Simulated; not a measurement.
Runs of the program on Li2S. It takes space group Fm-3m (No. 225, cubic). Conventional cell: a = 5.689 Å, b = 5.689 Å, c = 5.689 Å, α = 90.00°, β = 90.00°, γ = 90.00°. S (site symmetry m-3m) has 8 Li at 2.46 Å as nearest neighbours. Around Li (site symmetry -43m) lie 4 S at 2.46 Å.

```tsv
task	level	cell	k mesh	cutoff (eV)	smearing	points for each segment of the path	atoms under strain	gap on the mesh (eV)	pressure (GPa)	relaxed volume (Å³/atom)
band structure	r2SCAN	as given	8 × 8 × 8	500	fermi-dirac 0.05 eV	14	-	3.87	0.0	-
elastic constants	LDA	as given	6 × 6 × 6	420	fixed	-	relaxed	3.17	-2.6	-
relaxation of cell and atoms	BLYP	relaxed	8 × 8 × 8	420	fermi-dirac 0.05 eV	-	-	3.65	0.0	15.93
relaxation of cell and atoms	revPBE	relaxed	8 × 8 × 8	420	fermi-dirac 0.05 eV	-	-	3.54	0.0	(b)
relaxation of cell and atoms	BLYP+D4	relaxed	8 × 8 × 8	420	fermi-dirac 0.05 eV	-	-	3.61	0.0	14.91
phonons	LDA	as given	6 × 6 × 6	420	fixed	-	-	3.17	-	-
band structure	BLYP	as given	8 × 8 × 8	420	fermi-dirac 0.05 eV	14	-	3.63	1.6	-
relaxation of cell and atoms	BLYP+D3(BJ)	relaxed	8 × 8 × 8	420	fermi-dirac 0.05 eV	-	-	3.54	0.0	(a)
```

Alike in all rows: potentials or basis built-in PAW; no spin polarisation.

Task: Fill in the values left out.

Result: (a) 13.57; (b) 16.04.

Caveats: the PAW data sets come from PBE, with cores solved anew for the run's functional, which leaves a small shift of forces and pressure; the plane-wave basis is chosen anew once the cell has moved, so the energies of steps on either side of that aren't comparable (some runs); the volume moved by -12 % from the deposited cell, more than functionals usually miss (some runs).

A k mesh can miss the band edges.

Runs at the PBE level aren't shown here.

Run times: 8 timed runs behind this needed 1.9 to 9.7 s of wall time each (median 2.9 s), on 2 threads of Intel Xeon Platinum 8175M (Skylake/Cascade Lake) or Intel Xeon Platinum 8259CL (Skylake/Cascade Lake). For example: BLYP band structure (3 atoms), 1.9 s; BLYP+D4 cell relaxation (3 atoms), 2.6 s; r2SCAN band structure (3 atoms), 3.7 s; LDA phonon run, 9.7 s. The times give a sense of scale, and aren't a controlled comparison. The hosts were shared, so the times are rough. The program was a development build.
